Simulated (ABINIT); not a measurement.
CsCaF3:

```
CELL_PARAMETERS angstrom
4.52053 0.00000 0.00000
0.00000 4.52053 0.00000
0.00000 0.00000 4.52053
ATOMIC_POSITIONS crystal
Cs 0.00000 0.00000 0.00000
Ca 0.50000 0.50000 0.50000
F 0.50000 0.50000 0.00000
F 0.50000 0.00000 0.50000
F 0.00000 0.50000 0.50000
```

The cell comes from a database or a generator and needn't be the stable form of this composition.

* Program: ABINIT 10.8.3 (patched build)
* Task: relaxation of cell and atoms
* Functional: PBE
* Potentials or basis: PseudoDojo NC SR PBE v0.4.1 standard
* Cutoff: 1143 eV
* k mesh: 4 × 4 × 4
* Occupations: fermi-dirac, width 0.05 eV
* Spin: no spin polarisation

At the start: pressure 1.8 GPa; volume 18.48 Å³/atom.

Problem. How do energy, volume and symmetry change on relaxing?

Solution. Over 4 steps the energy falls by 3.7 meV/atom and the volume is 19.15 Å³/atom (+3.6 %); space group Pm-3m (No. 221, to 0.05 Å).

Step by step:
| step | energy change (eV) | largest force (eV/Å) | pressure (GPa) | volume (Å³) |
| --- | --- | --- | --- | --- |
| 1 | 0.0000 | 0.0000 | 1.83 | 92.38 |
| 2 | -0.0054 | 0.0000 | 1.52 | 92.90 |
| 3 | -0.0185 | 0.0000 | 0.07 | 95.60 |
| 4 | -0.0185 | 0.0000 | 0.00 | 95.73 |

Final structure:
```yaml
crystal:
  lattice:
    - [4.57463, 0.00000, 0.00000]
    - [0.00000, 4.57463, 0.00000]
    - [0.00000, 0.00000, 4.57463]
  atoms:
    - { symbol: Cs, position: [0.00000, 0.00000, 0.00000] }
    - { symbol: Ca, position: [0.50000, 0.50000, 0.50000] }
    - { symbol: F, position: [0.50000, 0.50000, 0.00000] }
    - { symbol: F, position: [0.50000, 0.00000, 0.50000] }
    - { symbol: F, position: [0.00000, 0.50000, 0.50000] }
```

The PBE cell relaxation behind this (5 atoms in its input) took 9.2 min (wall time) on one thread of Intel Xeon at 2.7 GHz. The command was `abinit run.abi > log 2>&1`. The host was shared with other jobs.
